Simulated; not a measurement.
From the elastic tensor of InGa$_{3}$N$_{4}$ to moduli and sound speeds

Method: DFT PBEsol, scalar-relativistic, plane waves, PAW. Cutoff 420 eV, 12×12×4 k-points (Γ-centred), fixed occupations. No spin polarisation.

It takes space group P3m1 (No. 156, trigonal). The conventional cell has a = 3.264 Å, b = 3.264 Å, c = 10.714 Å, α = 90.00°, β = 90.00°, γ = 120.00°. Around In (site symmetry 3m) lie 4 N at 2.08 to 2.17 Å. Ga (site symmetry 3m) has 4 N at 1.92 to 1.98 Å as nearest neighbours. Ga (site symmetry 3m) is surrounded by 4 N at 1.95 to 1.98 Å. Ga (site symmetry 3m) has 4 N at 1.95 to 1.98 Å as nearest neighbours. Around N (site symmetry 3m) lie 1 Ga at 1.92 Å and 3 In at 2.08 Å. Around N (site symmetry 3m) lie 4 Ga at 1.95 to 1.98 Å. N (site symmetry 3m) has 4 Ga at 1.95 to 1.98 Å as nearest neighbours. N (site symmetry 3m) is surrounded by 3 Ga at 1.98 Å and 1 In at 2.17 Å.

Relaxed-ion constants (GPa, on the Cartesian axes of the calculation):
C11 = 289.2, C12 = 113.3, C13 = 93.2, C14 = -0.8, C22 = 289.2, C23 = 93.2, C24 = 0.8, C33 = 347.9, C44 = 70.6, C55 = 70.6, C56 = -0.8, C66 = 88.0 GPa; the others vanish.

Density 6.384 g/cm³; 8 atoms in 98.85 Å³.

The values that follow are for a polycrystal of randomly turned grains, by Hill's mean where one number stands.

```json
{
 "Bulk modulus, Voigt / Reuss / Hill": "169.5 / 169.1 / 169.3 GPa",
 "Shear modulus, Voigt / Reuss / Hill": "87.6 / 84.2 / 85.9 GPa",
 "Young's modulus": "220 GPa",
 "Poisson ratio": "0.283",
 "Pugh ratio B/G": "1.97",
 "Universal anisotropy index": "0.20",
 "Longitudinal and transverse sound speeds": "6668 and 3668 m/s",
 "Debye temperature from the mean sound speed": "527 K"
}
```

Whether InGa3N4 exists in this form wasn't checked.

Cost: 1 run of about 27 core-minutes, on Oxide Virtual Turin-like Processor (Zen 5) (shared hosts).

The stiffest direction is the polar axis, with C33 above C11, while C44 is the softest shear. This is the usual pattern of wurtzite-type nitrides: axial compression acts directly on the bonds along c, whereas basal-prismatic shear is taken up largely by bending bond angles. The nearly vanishing C14 suggests a response close to hexagonal despite the trigonal symmetry.

The bond lengths show the size misfit between In and Ga. Sharing one basal lattice, the In layer is squeezed in plane and stretched along c, with In–N bonds of 2.08 and 2.17 Å, while the Ga–N bonds adjust in the opposite sense. The longer, weaker In–N bonds probably make the crystal more compliant than pure GaN.

The Pugh ratio of 1.97 would conventionally be read as ductile, but that is no sound prediction for a tetrahedral, partly covalent nitride, where directional bonding hinders dislocation motion and brittle behaviour at room temperature is expected. The constants satisfy the elastic stability conditions, which cover homogeneous strain only and leave finite-wavelength phonon instabilities open.
